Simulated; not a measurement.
## ScPd₃ in the AuCu3-type structure

Computed with an electronic-structure code (plane waves, PAW, 420 eV cutoff): PBE, scalar-relativistic, no spin polarisation, Γ-centred 8×8×8 mesh, 0.05 eV Gaussian smearing. The datasets are the program's generated set soft_2.

Space group Pm-3m (No. 221). a = 4.007 Å, b = 4.007 Å, c = 4.007 Å, α = 90.00°, β = 90.00°, γ = 90.00°
```csv
atom,site,symmetry,x,y,z
Sc,1a,m-3m,0.0000,0.0000,0.0000
Pd,3c,4/mm.m,0.0000,0.5000,0.5000
```

The start was a prototype's sites filled with these elements; the Crystallography Open Database holds the compound in this structure.

The cell is relaxed to zero pressure at this level.

The run used a cell of 4 atoms; the mesh refers to it.

```yaml
Volume: 16.08 Å³/atom
Bulk_modulus_Birch–Murnaghan: 146 GPa
Pressure_derivative_B0′: 5.1
```

(1) Fill in the band gap (PBE).

(2) Estimate the formation energy from the elements (0 K, uncorrected) at this level of theory (PBE).

(3) Fill in the Bader charges (PBE).

Answers:

(1) zero (metallic).

(2) -0.85 eV/atom.

(3) Sc 1.59; Pd -0.53 e.

The calculation's cell holds 65 valence electrons, an odd number. Without magnetic order each band takes two, so one stays part-filled and the crystal must be a metal. (Only strong correlation, outside this picture, could make a Mott insulator of it.)

**What was measured.** A cell as deposited of cubic ScPd3 (space group Pm-3m), temperature not stated, from the Crystallography Open Database (1980), has a = 3.982 Å and 15.79 Å³/atom.

**Comparison.** The computed cell (4.007 Å, 16.08 Å³/atom) differs from the database's by +1.9 % in volume, about +0.6 % in length. PBE usually overestimates volumes by a few per cent.

Timing: 8 of the runs behind this (PBE single point; inputs of 4 atoms) took 2 to 18 s of wall time each (median 2.1 s), on 2 threads of Arm Neoverse V1. Launch command: `dft run input.yaml --threads 2 --pin off --max-ram 2662MiB --backend cpu --events-out ev --progress --plain --runs-dir out`. The hosts were shared with other jobs. The program was a development build.
